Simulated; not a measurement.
Bulk crystal (GaAs) after relaxation:

```cif
data_structure
_symmetry_space_group_name_H-M 'P 1'
_symmetry_Int_Tables_number 1
_cell_length_a 4.0626
_cell_length_b 4.0626
_cell_length_c 4.0626
_cell_angle_alpha 60.000
_cell_angle_beta 60.000
_cell_angle_gamma 60.000
_cell_volume 47.41
loop_
_atom_site_label
_atom_site_type_symbol
_atom_site_fract_x
_atom_site_fract_y
_atom_site_fract_z
_atom_site_occupancy
Ga1 Ga 0.00000 0.00000 0.00000 1
As1 As 0.75000 0.75000 0.75000 1
```

Miller indices refer to the conventional cell of F-43m (No. 216), a = 5.745 Å, b = 5.745 Å, c = 5.745 Å, α = 90.00°, β = 90.00°, γ = 90.00°. The bulk's gap is 0.16 eV.

The (100) slab of 7 planes, 8.6 Å thick with 15 Å of vacuum as cut; outer planes Ga (top) and Ga (bottom).

Method: DFT PBE, scalar-relativistic, plane waves, PAW. Plane waves to 420 eV, a k mesh through Γ of 9×9×1 on the computed 7-atom cell and Gaussian smearing (0.05 eV); no spin polarisation. A dipole correction removes the field between periodic images along c.

The slab isn't stoichiometric (Ga4As3), so its surface energy depends on the chemical potentials; it is given with the excess atoms taken from the element's standard state, a limit at which the compound may itself be unstable, so the figure can be too low.

With the atoms at the bulk's places:

- Surface energy with the excess atoms taken from the elements: 1.33 J/m²
- Gap of the slab on the mesh: none (metal or semimetal)
- Work function: 4.59 eV

(1) What changes when all atoms relax within this surface cell and its symmetry?

Gaps are read on the k points sampled, so a band crossing between them can be missed.

Answers

(1) The energy falls by 0.048 J/m² a face, and the largest move is 0.15 Å.

```
Surface energy with the excess atoms taken from the elements : 1.28 J/m²
Gap of the slab on the mesh                                  : none (metal or semimetal)
Work function                                                : 4.59 eV
```

```csv
plane (bottom to top),atoms,"spacing to next, bulk (Å)",relaxed (Å),change (%)
1,Ga,1.436,1.585,+10.4
2,As,1.436,1.431,-0.4
3,Ga,1.436,1.439,+0.2
4,As,1.436,1.439,+0.2
5,Ga,1.436,1.431,-0.4
6,As,1.436,1.585,+10.4
7,Ga,,,
```

Time and hardware: 5 of the runs behind this (inputs of 2 to 7 atoms) needed 16 s to 6.2 min of wall time each (median 33 s), on one thread of Arm Neoverse V1 or Arm Neoverse V2 (where recorded). Among them: PBE cell relaxation (2 atoms), 33 s; PBE single point (7 atoms), 75 s; PBE relaxation (7 atoms), 6.2 min. Launch command of the longest: `dft run input.yaml --threads 1 --pin off --max-ram 2560MiB --backend cpu --events-out ev --progress --plain --runs-dir out`. The times give a sense of scale, and aren't a controlled comparison. Some hosts were shared with other jobs. The program was a development build.
